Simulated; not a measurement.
**SrC2: the effect of functional**

The system is SrC2.

```xyz
3
Lattice="-2.0708 2.0708 3.4054 2.0708 -2.0708 3.4054 2.0708 2.0708 -3.4054" Properties=species:S:1:pos:R:3 pbc="T T T"
Sr    0.0000    0.0000    0.0000
C     0.0000    0.0000    4.0048
C     0.0000    0.0000    2.8061
```

The cell isn't the ideal one: volume scaled by 1.02.

Alike in all runs:

- Program: an electronic-structure code
- Task: single point
- Potentials or basis: all-electron LAPW, scalar-relativistic
- Basis error allowed: 0.002 eV/atom
- k mesh: 9 × 9 × 9
- Occupations: fermi-dirac, width 0.05 eV
- Spin: no spin polarisation

```csv
functional,cutoff,gap on the mesh (eV),pressure (GPa),largest force (eV/Å)
LDA,682 eV (chosen from the basis error),1.84,0.8,5.20
PBEsol,677 eV (chosen from the basis error),?,?,?
r2SCAN,676 eV (chosen from the basis error),2.34,4.1,5.13
```

Task: What does the run with functional PBEsol give?

Result: gap on the mesh 1.88 eV; pressure 3.2 GPa; largest force 5.79 eV/Å.

Caveats: an odd mesh through Γ misses points on the zone boundary, where band edges often lie; forces of over 1 eV/Å show positions far from the minimum, so gaps and moduli don't describe the material at rest.

Runs at the PBE level aren't shown here.

Wall-clock times with 3 atoms in the input: LDA single point, 52 s; PBEsol single point, 52 s; r2SCAN single point, 56 s. They ran on 2 threads of Arm Neoverse V1. Launch command: `dft run input.yaml --threads 2 --pin off --max-ram 6144MiB --backend cpu --events-out ev --progress --plain --runs-dir out`. Each time covers all that its run computed. The hosts were shared, and the program was a development build.
